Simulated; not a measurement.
HgS:

```xyz
2
Lattice="0.0000 2.9259 2.9259 2.9259 0.0000 2.9259 2.9259 2.9259 0.0000" Properties=species:S:1:pos:R:3 pbc="T T T"
Hg    0.0000    0.0000    0.0000
S     4.3888    4.3888    4.3888
```

Measurements of this composition are mostly on another form, of space group No. 152.

Base run:

```yaml
Program: an electronic-structure code
Functional: r2SCAN
Potentials_or_basis: built-in PAW
Cutoff: "500 eV (not typed: the program's choice for these potentials)"
k_mesh: 8 × 8 × 8
Occupations: fermi-dirac, width 0.05 eV
Spin: no spin polarisation
```

Its results: band gap on the k mesh none (metal or under the smearing width); pressure 2.5 GPa.

Q: After a change of settings the same cell gave: band gap on the k mesh 0.12 eV, direct; pressure 1.8 GPa. Which change was it?
A. functional from r2SCAN to PBE; potentials or basis from built-in PAW to NC with PseudoDojo standard (PBE files); cutoff from 500 eV (not typed: the program's choice for these potentials) to 898 eV (not typed: the program's choice for these potentials)
B. functional from r2SCAN to PBE; cutoff from 500 eV (not typed: the program's choice for these potentials) to 600 eV
C. functional from r2SCAN to PBE; cutoff from 500 eV (not typed: the program's choice for these potentials) to 420 eV (not typed: the program's choice for these potentials)
D. spin from no spin polarisation to spin-orbit coupling, no magnetisation; potential files from those of the base run to others of the same set

A: D.

Caveats: the PAW data sets come from PBE, with cores solved anew for the run's functional, which leaves a small shift of forces and pressure; spin-orbit coupling is left out, which moves the levels of the heavy elements (some runs); the k mesh misses the band edges, so the gap on the mesh is wider than the one along the path (some runs).

Wall-clock times with 2 atoms in the input: PBE single point, 2.2 s; PBE band structure (2 runs), 5.8 to 11 s each; r2SCAN band structure, 10 s; r2SCAN band structure with spin-orbit coupling, 40 s. They ran on 2 threads of Arm Neoverse V1. Launch command: `dft run input.yaml --threads 2 --pin off --max-ram 5120MiB --backend cpu --events-out ev --progress --plain --runs-dir out`. This isn't a like-for-like benchmark. The hosts were shared, so the times are rough. The program was a development build.
